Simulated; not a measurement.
# ZrAl3: compression at zero temperature, part 4 of 4

Aim: relax ZrAl3 at pressures from -2 to 40 GPa within the symmetry of the start, and follow volume, cell shape and gap.

DFT PBE, scalar-relativistic, plane waves, PAW. Earlier steps stand in the parts before.

## 12. 20 GPa

The input, input.yaml:

```yaml
crystal:
  lattice:
    - [-1.8868602741, 1.8868602741, 4.2800162958]
    - [1.8868602741, -1.8868602741, 4.2800162958]
    - [1.8868602741, 1.8868602741, -4.2800162958]
  atoms:
    - { symbol: Zr, position: [0.0, 0.0, 0.0] }
    - { symbol: Al, position: [0.5, 0.5, 0.0] }
    - { symbol: Al, position: [0.75, 0.25, 0.5] }
    - { symbol: Al, position: [0.25, 0.75, 0.5] }
basis:
  ecutwfc: 420
kpoints:
  mp_grid: { grid: [16, 16, 16] }
hamiltonian:
  xc: pbe
scf:
  occupations: { method: gaussian, width: 0.1 }
output:
  forces: true
  stress: true
  eigenvalues: true
relax:
  adjacent_minimum: "off"
  f_tol: 0.008
  max_steps: 50
  cell: { stress_tol: 0.08, p_target: 20.0 }
```

On the command line:

```console
$ dft run input.yaml --threads 1 --pin off --max-ram 2560MiB --backend cpu --events-out ev --progress --plain --runs-dir out
```

What it wrote:

```text
Warning: RAYON_NUM_THREADS=1 ignored (pool sized by the plan → 1); use --threads N
Engine: dft, x86_64-unknown-linux-gnu
Pseudopotentials: kind: paw
Pseudopotential: Zr, paw, valence charge 12, recommended cutoff 420 eV (normal), Zr.paw
Pseudopotential: Al, paw, valence charge 3, recommended cutoff 420 eV (normal), Al.paw
Functional definition: PBE
  parameter kappa = 0.804
  parameter beta = 0.06672455060314922
  exchange = pbe_x(kappa = kappa, mu = beta*pi^2/3)
  correlation = pbe_c(beta = beta)
Crystal: 4 atoms, lattice volume = 60.952 Å³
Basis set: ecut = 420 eV, 1195 PW (Γ), exchange–correlation on 72×72×72 points (8 copies of the dense FFT grid, shifted against one another)
Bands: 15, of which v1, the nominal top of the filled ones, is band 11 counted from 1 (10 counted from 0)
Symmetry: 16 space group operations
Space group: I4/mmm (ITA 139), of the structure as read, at distance tolerance 3.9e-5 Å
k-points: 349 of 4096
Non-local potential: Zr, projectors of the file, l = 0: 3, l = 1: 2, l = 2: 2, l = 3: 2
Non-local potential: Al, projectors of the file, l = 0: 2, l = 1: 2, l = 2: 1
PAW form: soft (Blöchl's): semilocal exchange-correlation on the pseudo side does not see the compensation charge
PAW one-centre angular grid: Zr, 590 points (default); XC on 64 Gauss nodes
PAW one-centre angular grid: Al, 110 points (default); XC on 64 Gauss nodes
Initial density: superposition of atomic densities (neutral atoms: chi_scale 0, normalization atom), corrected by the library's trained network
Initial wavefunctions: pseudopotential atomic-orbital guess
Functional: x = pbe(κ = 0.804, μ = 0.2195149727645171), c = pbe(β = 0.06672455060314922)
SCF iter   1: F=—  HF=-5797.644740 eV  |F-HF|=—  |Δ(HF+E_count)|=         —  Δρ=4.03e-3  dr2=1.51e-2  ethr=1.77e-3  ⟨swp⟩=5.7  Hψ=31382  notcnv=0
preconditioner: auto → Kerker (q_TF=auto, 2.284 Å⁻¹)  [metal: Δε(μ)=0.000 eV  Ē_g=6.416 eV  σ=0.100 eV  W_gap=0.00  n_scr=10 (ndim 8)  ℏωp=17.1 eV  f_vac=0.000  D(μ)=1.22/eV (n_scr^D=10)]
SCF iter   2: F=—  HF=-5797.641995 eV  |F-HF|=—  |Δ(HF+E_count)|=   2.75e-3  Δρ=2.07e-3  dr2=2.91e-3  ethr=7.17e-5  ⟨swp⟩=1.0  Hψ=8027  notcnv=0
SCF iter   3: F=—  HF=-5797.641417 eV  |F-HF|=—  |Δ(HF+E_count)|=   5.78e-4  Δρ=5.13e-4  dr2=1.35e-4  ethr=1.39e-5  ⟨swp⟩=2.4  Hψ=7299  notcnv=0
SCF iter   4: F=—  HF=-5797.641400 eV  |F-HF|=—  |Δ(HF+E_count)|=   1.74e-5  Δρ=5.22e-5  dr2=1.43e-6  ethr=6.44e-7  ⟨swp⟩=2.1  Hψ=7755  notcnv=0
SCF iter   5: F=—  HF=-5797.641406 eV  |F-HF|=—  |Δ(HF+E_count)|=   5.96e-6  Δρ=8.22e-6  dr2=3.33e-8  ethr=6.81e-9  ⟨swp⟩=2.7  Hψ=8771  notcnv=0
SCF iter   6: F=-5797.641406 eV  HF=-5797.641406 eV  |F-HF|=1.18e-9  |Δ(HF+E_count)|=   3.39e-9  Δρ=2.10e-6  dr2=2.85e-9  ethr=1.58e-10  ⟨swp⟩=2.9  Hψ=18365  notcnv=0
SCF 1 converged in 6 iterations: F = -5797.641406 eV  dr2 = 2.85e-9
relax step   1: F+E_penalty+E_count = -5797.64140589 eV  Δ(F+E_penalty+E_count) = +0.000e0 eV  max|allowed force component| = 5.204e-18 eV/Å  Δτ_max = 0.0000 Å  P = +20.536 GPa  Ω = 60.952 Å³  (6 SCF iters, dr2 threshold 1.00e-7 eV, accepted)
[... 11 lines left out ...]
relax step   2: F+E_penalty+E_count = -5797.67969259 eV  Δ(F+E_penalty+E_count) = -3.829e-2 eV  max|allowed force component| = 1.214e-17 eV/Å  Δτ_max = 0.0000 Å  P = +19.620 GPa  Ω = 61.256 Å³  energy of the carried Pulay correction = -1.181e-4 eV  (4 SCF iters, dr2 threshold 4.00e-7 eV, accepted)
[... 7 lines left out ...]
relax step   3: F+E_penalty+E_count = -5797.66319219 eV  Δ(F+E_penalty+E_count) = +1.650e-2 eV  max|allowed force component| = 5.204e-18 eV/Å  Δτ_max = 0.0000 Å  P = +20.014 GPa  Ω = 61.122 Å³  energy of the carried Pulay correction = -6.566e-5 eV  (3 SCF iters, dr2 threshold 4.00e-7 eV, accepted)
[... 8 lines left out ...]
relax step   4: F+E_penalty+E_count = -5797.66325744 eV  Δ(F+E_penalty+E_count) = -6.526e-5 eV  max|allowed force component| = 2.416e-30 eV/Å  Δτ_max = 0.0000 Å  P = +20.017 GPa  Ω = 61.122 Å³  stress off target by 3.75e-2 GPa  SCF on the basis re-selected at this cell (its energy is not comparable with the rows above)  (4 SCF iters)
basis re-selected at this cell: Δ(F+E_penalty+E_count) = -6.526e-5 eV, ΔP = +0.002 GPa vs the last step (what re-selecting the basis moved, of the pressure what is left beyond the Pulay correction that the steps carried, after the strain that the cell walked since its last selection, with what the two solves' SCF thresholds leave and, on support functions, any second-order correction that the steps lacked; it is no measure of the basis error at this ecutwfc). This SCF's stress stands 3.75e-2 GPa from its target on what of the cell is left free (relax.cell.stress_tol is 8.00e-2 GPa) and its largest allowed force component is 2.42e-30 eV/Å (relax.f_tol is 8.00e-3 eV/Å): within both
SCF converged after 4 iterations
Free energy (F): -5797.663257 eV
Harris-Foulkes:  -5797.663257 eV  (|F-HF|=9.09e-13)
Internal energy: -5797.657048 eV  (E = F + TS)
E sigma→0 (E₀):  -5797.660153 eV
Entropy (-TS):   -0.006209 eV (-1.552 meV/atom)
Fermi energy:    11.433346 eV
--- Per-component energies (eV) ---
  E_band       = -54.818543
  E_kinetic    = 415.014701
  E_local      = -811.068227  (includes V_loc(G=0)·N_el)
  E_nonlocal   = 113.621183
  E_hartree    = 303.046468
  E_xc         = -286.530663
  E_vxc        = -285.304474  (∫ρ·V_xc dr)
  E_paw        = -4357.942229  (= ΣΔE_a)
  E_vpaw       = -93.174721  (= ΣTr[D̂ρ^β])
  E_aug_tail   = 0.000018  (compensation charges beyond the density's cutoff)
  E_ewald      = -1173.798300
  E_smearing   = -0.006209  (= −TS)
  E_closure    = -0.000000  (closes the sum)
  Σ components = -5797.663257   (vs F -5797.663257, Δ=0.00e0)
--- Forces (eV/Å), atoms counted from 1 ---
  atom   1  Zr     0.00000000     0.00000000     0.00000000
  atom   2  Al    -0.00000000     0.00000000    -0.00000000
  atom   3  Al     0.00000000     0.00000000     0.00000000
  atom   4  Al     0.00000000     0.00000000     0.00000000
  max |Σ_I F_I| component: 2.96e-30 eV/Å
--- Stress (GPa, compression-positive) ---
       20.006522       0.000000       0.000000
        0.000000      20.006522       0.000000
        0.000000      -0.000000      20.037460
  P = ⅓ Tr σ = 20.0168 GPa (200.168 kbar)
--- Band table (eV; the first three rows and the last of 349) ---
  k-point 0: bands = ["-36.2023", "-14.3957", "-14.3957", "-14.3726", "1.3585", "8.0716", "9.0507", "9.4249", "9.9599", "9.9599", "12.8538", "13.8297", "13.8297", "13.8503", "14.3136"]
  k-point 1: bands = ["-36.2017", "-14.4020", "-14.4007", "-14.3717", "1.4511", "8.1586", "8.8147", "9.4110", "9.6831", "10.2168", "12.2132", "13.9586", "14.2039", "14.2468", "14.2494"]
  k-point 2: bands = ["-36.2001", "-14.4195", "-14.4147", "-14.3691", "1.7247", "8.4078", "8.4395", "9.0755", "9.3829", "10.6057", "11.1596", "14.1687", "14.3071", "14.6019", "15.1955"]
  k-point 348: bands = ["-36.2018", "-14.3985", "-14.3977", "-14.3977", "3.2028", "3.9020", "8.8377", "10.9315", "10.9315", "11.2089", "12.4700", "12.4700", "13.0911", "15.3919", "17.1880"]
--- Relaxed structure (3 steps of the walk, 3 accepted, 1 SCFs on fresh bases) ---
  F+E_penalty+E_count = -5797.66325744 eV   max|allowed force component| = 2.416e-30 eV/Å   (the final SCF, on the basis selected at the relaxed cell)
  cell:  # Å, volume = 61.1221 Å³
    - [-1.8905717314992938, 1.8905717314992938, 4.275157205150342]
    - [1.8905717314992938, -1.8905717314992938, 4.275157205150342]
    - [1.8905717314992938, 1.8905717314992938, -4.275157205150342]
  atoms:
    - { symbol: Zr, position: [7.974267038772714e-36, 2.8508004663612454e-35, 3.648227170238517e-35] }
    - { symbol: Al, position: [0.5, 0.5, -6.935338625650644e-36] }
    - { symbol: Al, position: [0.75, 0.25, 0.5] }
    - { symbol: Al, position: [0.25, 0.75, 0.5] }
```

It took 38 s on 1 thread of Intel Xeon 6975P-C (Granite Rapids), shared host; peak memory 0.65 GiB.

Step by step:

| step | E - E(step 1) (eV/cell) | largest force component (eV/Å) | pressure (GPa) | volume (Å³) |
| --- | --- | --- | --- | --- |
| 1 | 0.0000 | 0.0000 | 20.54 | 60.95 |
| 2 | -0.0383 | 0.0000 | 19.62 | 61.26 |
| 3 | -0.0218 | 0.0000 | 20.01 | 61.12 |
| 4 | -0.0219 | 0.0000 | 20.02 | 61.12 |

Step 1 is the start. Step 4 repeats the geometry before it on a plane-wave basis chosen anew for that cell, so its energy need not be comparable with the rows above.

Lengths and angles in the start's conventional setting:

«Before» is this run's own start.

|  | before | after | change |
| --- | --- | --- | --- |
| a (Å) | 3.774 | 3.781 | +0.2 % |
| b (Å) | 3.774 | 3.781 | +0.2 % |
| c (Å) | 8.560 | 8.550 | -0.1 % |
| volume (Å³/atom) | 15.24 | 15.28 | +0.3 % |
| shortest distance (Å) | 2.668 | 2.674 | +0.2 % |
| space group (0.01 Å) | I4/mmm | I4/mmm | same |

The run keeps the 16 symmetry operations of the start, so it could not have lowered the symmetry.

## 13. 40 GPa

Changes to input.yaml since step 12:

```diff
@@ -2,5 +2,5 @@
   lattice:
-    - [-1.8868602741, 1.8868602741, 4.2800162958]
-    - [1.8868602741, -1.8868602741, 4.2800162958]
-    - [1.8868602741, 1.8868602741, -4.2800162958]
+    - [-1.8408227531, 1.8408227531, 4.1626596469]
+    - [1.8408227531, -1.8408227531, 4.1626596469]
+    - [1.8408227531, 1.8408227531, -4.1626596469]
   atoms:
@@ -22,2 +22,6 @@
   eigenvalues: true
+  write_density: true
+  write_potential: true
+  elf: true
+  volumetric_format: npy
 relax:
@@ -26,2 +30,2 @@
   max_steps: 50
-  cell: { stress_tol: 0.08, p_target: 20.0 }
+  cell: { stress_tol: 0.08, p_target: 40.0 }
```

On the command line:

```console
$ dft run input.yaml --threads 1 --pin off --max-ram 2560MiB --backend cpu --events-out ev --progress --plain --runs-dir out
```

What it wrote:

```text
Warning: RAYON_NUM_THREADS=1 ignored (pool sized by the plan → 1); use --threads N
[... 9 set-up lines as earlier in the session ...]
Crystal: 4 atoms, lattice volume = 56.423 Å³
Basis set: ecut = 420 eV, 1081 PW (Γ), exchange–correlation on 72×72×72 points (8 copies of the dense FFT grid, shifted against one another)
Bands: 15, of which v1, the nominal top of the filled ones, is band 11 counted from 1 (10 counted from 0)
[... 1 set-up line as earlier in the session ...]
Space group: I4/mmm (ITA 139), of the structure as read, at distance tolerance 3.8e-5 Å
k-points: 349 of 4096
[... 8 set-up lines as earlier in the session ...]
SCF iter   1: F=—  HF=-5796.854126 eV  |F-HF|=—  |Δ(HF+E_count)|=         —  Δρ=4.56e-3  dr2=1.55e-2  ethr=1.77e-3  ⟨swp⟩=5.9  Hψ=31800  notcnv=0
preconditioner: auto → Kerker (q_TF=auto, 2.314 Å⁻¹)  [metal: Δε(μ)=0.010 eV  Ē_g=6.744 eV  σ=0.100 eV  W_gap=0.06  n_scr=10 (ndim 8)  ℏωp=17.8 eV  f_vac=0.000  D(μ)=1.16/eV (n_scr^D=10)]
SCF iter   2: F=—  HF=-5796.852292 eV  |F-HF|=—  |Δ(HF+E_count)|=   1.83e-3  Δρ=2.41e-3  dr2=3.16e-3  ethr=7.40e-5  ⟨swp⟩=1.0  Hψ=8027  notcnv=0
SCF iter   3: F=—  HF=-5796.851708 eV  |F-HF|=—  |Δ(HF+E_count)|=   5.84e-4  Δρ=5.41e-4  dr2=1.12e-4  ethr=1.50e-5  ⟨swp⟩=2.5  Hψ=7816  notcnv=0
SCF iter   4: F=—  HF=-5796.851698 eV  |F-HF|=—  |Δ(HF+E_count)|=   1.01e-5  Δρ=5.71e-5  dr2=1.60e-6  ethr=5.34e-7  ⟨swp⟩=1.8  Hψ=7215  notcnv=0
SCF iter   5: F=—  HF=-5796.851705 eV  |F-HF|=—  |Δ(HF+E_count)|=   7.00e-6  Δρ=9.13e-6  dr2=4.52e-8  ethr=7.63e-9  ⟨swp⟩=2.6  Hψ=8734  notcnv=0
SCF iter   6: F=-5796.851705 eV  HF=-5796.851705 eV  |F-HF|=1.07e-9  |Δ(HF+E_count)|=   8.95e-9  Δρ=1.87e-6  dr2=2.22e-9  ethr=2.15e-10  ⟨swp⟩=6.1  Hψ=29177  notcnv=0
SCF 1 converged in 6 iterations: F = -5796.851705 eV  dr2 = 2.22e-9
relax step   1: F+E_penalty+E_count = -5796.85170517 eV  Δ(F+E_penalty+E_count) = +0.000e0 eV  max|allowed force component| = 1.041e-17 eV/Å  Δτ_max = 0.0000 Å  P = +36.260 GPa  Ω = 56.423 Å³  (6 SCF iters, dr2 threshold 1.00e-7 eV, accepted)
[... 12 lines left out ...]
relax step   2: F+E_penalty+E_count = -5796.42863276 eV  Δ(F+E_penalty+E_count) = +4.231e-1 eV  max|allowed force component| = 1.735e-17 eV/Å  Δτ_max = 0.0000 Å  P = +43.615 GPa  Ω = 54.722 Å³  energy of the carried Pulay correction = +7.718e-4 eV  (5 SCF iters, dr2 threshold 4.00e-7 eV, accepted)
[... 16 lines left out ...]
relax step   4: F+E_penalty+E_count = -5796.64130614 eV  Δ(F+E_penalty+E_count) = +4.305e-3 eV  max|allowed force component| = 1.561e-17 eV/Å  Δτ_max = 0.0000 Å  P = +39.994 GPa  Ω = 55.534 Å³  energy of the carried Pulay correction = +3.976e-4 eV  (3 SCF iters, dr2 threshold 2.29e-8 eV, accepted)
[... 6 lines left out ...]
relax step   5: F+E_penalty+E_count = -5796.64094609 eV  Δ(F+E_penalty+E_count) = +3.601e-4 eV  max|allowed force component| = 2.082e-17 eV/Å  Δτ_max = 0.0000 Å  P = +39.983 GPa  Ω = 55.534 Å³  stress off target by 2.07e-2 GPa  SCF on the basis re-selected at this cell (its energy is not comparable with the rows above)  (3 SCF iters)
[... 1 line left out ...]
SCF converged after 3 iterations
Free energy (F): -5796.640946 eV
Harris-Foulkes:  -5796.640946 eV  (|F-HF|=5.55e-11)
Internal energy: -5796.635014 eV  (E = F + TS)
E sigma→0 (E₀):  -5796.637980 eV
Entropy (-TS):   -0.005932 eV (-1.483 meV/atom)
Fermi energy:    12.715335 eV
--- Per-component energies (eV) ---
  E_band       = -27.112047
  E_kinetic    = 424.340655
  E_local      = -767.692726  (includes V_loc(G=0)·N_el)
  E_nonlocal   = 115.524408
  E_hartree    = 292.381072
  E_xc         = -289.954293
  E_vxc        = -289.782253  (∫ρ·V_xc dr)
  E_paw        = -4359.066196  (= ΣΔE_a)
  E_vpaw       = -94.264321  (= ΣTr[D̂ρ^β])
  E_aug_tail   = 0.000018  (compensation charges beyond the density's cutoff)
  E_ewald      = -1212.167953
  E_smearing   = -0.005932  (= −TS)
  E_closure    = 0.000000  (closes the sum)
  Σ components = -5796.640946   (vs F -5796.640946, Δ=0.00e0)
--- Forces (eV/Å), atoms counted from 1 ---
  atom   1  Zr    -0.00000000    -0.00000000    -0.00000000
  atom   2  Al     0.00000000     0.00000000     0.00000000
  atom   3  Al     0.00000000     0.00000000     0.00000000
  atom   4  Al    -0.00000000     0.00000000    -0.00000000
  max |Σ_I F_I| component: 3.47e-18 eV/Å
--- Stress (GPa, compression-positive) ---
       39.979272       0.000000       0.000000
        0.000000      39.979272      -0.000000
        0.000000      -0.000000      39.989637
  P = ⅓ Tr σ = 39.9827 GPa (399.827 kbar)
--- Band table (eV; the first three rows and the last of 349) ---
  k-point 0: bands = ["-34.5688", "-12.8259", "-12.8233", "-12.8233", "2.1939", "9.2629", "10.2864", "10.4334", "11.0992", "11.0992", "14.2065", "15.4184", "15.4184", "15.6834", "15.7757"]
  k-point 1: bands = ["-34.5678", "-12.8327", "-12.8304", "-12.8246", "2.2950", "9.3577", "9.9627", "10.4379", "10.8340", "11.4678", "13.5602", "15.5482", "15.6957", "15.7934", "16.0784"]
  k-point 2: bands = ["-34.5652", "-12.8587", "-12.8507", "-12.8209", "2.5924", "9.5079", "9.6311", "10.2322", "10.4592", "11.9931", "12.4500", "15.5790", "15.9053", "16.2248", "17.0566"]
  k-point 348: bands = ["-34.5677", "-12.8700", "-12.8265", "-12.8265", "4.2266", "4.9236", "9.8686", "12.3113", "12.3113", "12.4545", "13.7506", "13.7506", "14.4961", "16.8710", "18.9060"]
--- Relaxed structure (4 steps of the walk, 4 accepted, 1 SCFs on fresh bases) ---
  F+E_penalty+E_count = -5796.64094609 eV   max|allowed force component| = 2.082e-17 eV/Å   (the final SCF, on the basis selected at the relaxed cell)
  cell:  # Å, volume = 55.5345 Å³
    - [-1.8338111194745552, 1.8338111194745552, 4.128510640718319]
    - [1.8338111194745552, -1.8338111194745552, 4.128510640718319]
    - [1.8338111194745552, 1.8338111194745552, -4.128510640718319]
  atoms:
    - { symbol: Zr, position: [3.478568773055191e-35, -8.199601029896052e-35, -8.480210793044209e-35] }
    - { symbol: Al, position: [0.5, 0.5, 1.2566080767732903e-35] }
    - { symbol: Al, position: [0.7499999999999999, 0.25000000000000006, 0.49999999999999994] }
    - { symbol: Al, position: [0.25000000000000006, 0.7499999999999999, 0.49999999999999994] }
```

It took 49 s on 1 thread of Intel Xeon 6975P-C (Granite Rapids), shared host; peak memory 0.69 GiB.

Relaxation path:

```
step  energy from step 1 (eV/cell)  largest force component (eV/Å)  pressure (GPa)  volume (Å³)
   1                        0.0000                          0.0000           36.26        56.42
   2                        0.4231                          0.0000           43.62        54.72
   3                        0.2061                          0.0000           39.92        55.55
   4                        0.2104                          0.0000           39.99        55.53
   5                        0.2108                          0.0000           39.98        55.53
```

Step 1 is the start. Step 5 repeats the geometry before it on a plane-wave basis chosen anew for that cell, so its energy need not be comparable with the rows above.

Lengths and angles in the start's conventional setting:

«Before» is this run's own start.

|  | before | after | change |
| --- | --- | --- | --- |
| a (Å) | 3.682 | 3.668 | -0.4 % |
| b (Å) | 3.682 | 3.668 | -0.4 % |
| c (Å) | 8.325 | 8.257 | -0.8 % |
| volume (Å³/atom) | 14.11 | 13.88 | -1.6 % |
| shortest distance (Å) | 2.603 | 2.593 | -0.4 % |
| space group (0.01 Å) | I4/mmm | I4/mmm | same |

Forces and stress were held to the start's 16 operations: a distortion of lower symmetry was not tested.

The maps below are laid out on this run's own conventional cell (a, b, c = 3.668, 3.668, 8.257 Å).

Density in a lattice plane of the grid's cell (edges 3.67 and 8.26 Å, at 0.000 of the third edge), which holds Zr and Al.

Ten even steps from ' ' (0.07 e/Å³) to '@' (4.05 e/Å³):
```
@@%%--          --%%
--::              ::
                    
                    
                    
                    
                    
                    
                    
                    
                    
                    
                    
                    
                    
                    
                    
--::              ::
@@%%--          --%%
**@@==          ==@@
```
Columns run along the first of these edges and rows up along the second, over one cell in 10 and 20 even steps from the bottom left corner. Atoms in the plane (fractional): Zr at (0.00, 0.00), Al at (0.00, 0.50), Al at (0.50, 0.75), Al at (0.50, 0.25).

ELF in the same plane.

Values, 12 rows by 6 columns:
```
0.75 0.46 0.26 0.64 0.26 0.46
0.25 0.40 0.55 0.29 0.55 0.40
0.38 0.52 0.10 0.13 0.10 0.52
0.21 0.40 0.56 0.29 0.55 0.40
0.10 0.56 0.70 0.64 0.70 0.56
0.18 0.17 0.65 0.44 0.65 0.17
0.10 0.56 0.70 0.64 0.70 0.56
0.21 0.40 0.55 0.29 0.56 0.40
0.38 0.52 0.10 0.13 0.10 0.52
0.25 0.40 0.55 0.29 0.55 0.40
0.75 0.46 0.26 0.64 0.26 0.46
0.00 0.79 0.12 0.44 0.12 0.79
```
Columns run along the first of these edges and rows up along the second, over one cell in 6 and 12 even steps from the bottom left corner. Atoms in the plane (fractional): Zr at (0.00, 0.00), Al at (0.00, 0.50), Al at (0.50, 0.75), Al at (0.50, 0.25).

Both are smooth fields of the valence electrons: close to the nuclei they are not physical.

The highest ELF values outside the cores: 0.72 on the Al–Al line, 1.2 Å from Al.

## 14. All pressures together

| P (GPa) | V (Å³/atom) | V/V0 | a (Å) | b (Å) | c (Å) | α (°) | β (°) | γ (°) | ΔH (eV/atom) |
| --- | --- | --- | --- | --- | --- | --- | --- | --- | --- |
| -2 | 18.05 | 1.021 | 5.348 | 5.348 | 5.348 | 136.2 | 136.2 | 63.6 | -0.223 |
| 0 | 17.68 | 1.000 | 5.309 | 5.309 | 5.309 | 136.2 | 136.2 | 63.7 | 0.000 |
| 2 | 17.36 | 0.981 | 5.274 | 5.274 | 5.274 | 136.2 | 136.2 | 63.7 | 0.219 |
| 5 | 16.91 | 0.956 | 5.226 | 5.226 | 5.226 | 136.1 | 136.1 | 63.8 | 0.539 |
| 10 | 16.28 | 0.921 | 5.156 | 5.156 | 5.156 | 136.1 | 136.1 | 63.9 | 1.057 |
| 20 | 15.28 | 0.864 | 5.042 | 5.042 | 5.042 | 136.0 | 136.0 | 64.0 | 2.040 |
| 40 | 13.88 | 0.785 | 4.875 | 4.875 | 4.875 | 135.8 | 135.8 | 64.3 | 3.855 |

ΔH is E + PV over the energy at zero pressure; a, b and c are the vectors of the computed cell. 

## 15. Results

This closing draws on all 4 parts. Changes of volume or cell count from the first structure of part 1.

```
                                                                            quantity                                                                      value
                                                         relaxed cell (conventional)  a = 3.960 Å, b = 3.960 Å, c = 9.021 Å, α = 90.00°, β = 90.00°, γ = 90.00°
                                                                space group (0.01 Å)                                                           I4/mmm (No. 139)
                                                                              volume                                                              17.68 Å³/atom
             formation energy (elements from runs with the same settings, not shown)                                                              -0.46 eV/atom
                                                                    volume at 40 GPa                                                13.88 Å³/atom, V/V0 = 0.785
                                       bulk modulus B0 (third-order Birch-Murnaghan)                                                                    103 GPa
                                                                                 B0'                                                                        3.9
                                    step 6, run with total_charge 6 (against step 5)                                              converged; not a sound result
step 9, run with mp_grid.grid [13, 13, 13], lower_state_search full (against step 8)                                                              -0.2 meV/atom
       step 11, run with xc_grid 1, occupations.method fermi_dirac (against step 10)                                                              -0.1 meV/atom
```

The relaxed volume is 1.5 % larger than at the start. A third-order Birch-Murnaghan curve fits the points with B0 = 103 GPa. Other structures may take over in this range; these runs cannot find them.
